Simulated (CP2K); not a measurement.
The system is MnBr2.

```
CELL_PARAMETERS angstrom
3.82000 0.00000 0.00000
-1.91000 3.30822 0.00000
0.00000 0.00000 6.19000
ATOMIC_POSITIONS crystal
Br 0.66667 0.33333 0.75000
Br 0.33333 0.66667 0.25000
Mn 0.00000 0.00000 0.00000
```

Program: CP2K 2026.2. Alike in all runs: task band structure; spin collinear, ferromagnetic start; cell as given; k mesh 8 × 8 × 5.

Task: Order these runs on this cell by their band gap on the k mesh, lowest first.
A. level TASK; potentials or basis POTENTIAL_UZH Br GTH-SCAN-q7, Mn GTH-SCAN-q15; TZVP-MOLOPT-SCAN-GTH, TZVP-MOLOPT-SR-GTH basis; smearing fermi-dirac 0.1 eV; EPS_DEFAULT 1.0E-9; NGRIDS 4; points a segment of the path (NPOINTS) 6; CUTOFF of the grids 750 Ry
B. level r2SCAN; potentials or basis POTENTIAL_UZH Br GTH-SCAN-q7, Mn GTH-SCAN-q15; TZVP-MOLOPT-SCAN-GTH, TZVP-MOLOPT-SR-GTH basis; smearing fermi-dirac 0.05 eV; EPS_DEFAULT 1.0E-10; NGRIDS 5; points a segment of the path (NPOINTS) 8; CUTOFF of the grids 750 Ry
C. level LDA; potentials or basis GTH_POTENTIALS Br GTH-PADE-q7, Mn GTH-PADE-q15; TZVP-MOLOPT-PBE-GTH, TZVP-MOLOPT-SR-GTH basis; smearing fermi-dirac 0.1 eV; EPS_DEFAULT 1.0E-9; NGRIDS 4; points a segment of the path (NPOINTS) 10; CUTOFF of the grids 500 Ry

Result: C (1.42 eV), B (3.00 eV), A (4.07 eV).

Caveats: the basis of atomic orbitals isn't converged, which shifts pressures, moduli and gaps.

A k mesh can miss the band edges.

Not every run made on this cell is shown here.

Wall times with 3 atoms in the input: LDA band structure, 74 s on one thread of Arm Neoverse N1; r2SCAN band structure, 2.2 min on one thread of Arm Neoverse V1; TASK band structure, 2.9 min on one thread of Arm Neoverse V2. Launch command: `OMP_NUM_THREADS=1 cp2k.psmp -i mnbr2_bands.inp -o mnbr2_bands.out`. The times give a sense of scale, and aren't a controlled comparison. The hosts were shared with other jobs, which can slow a run.
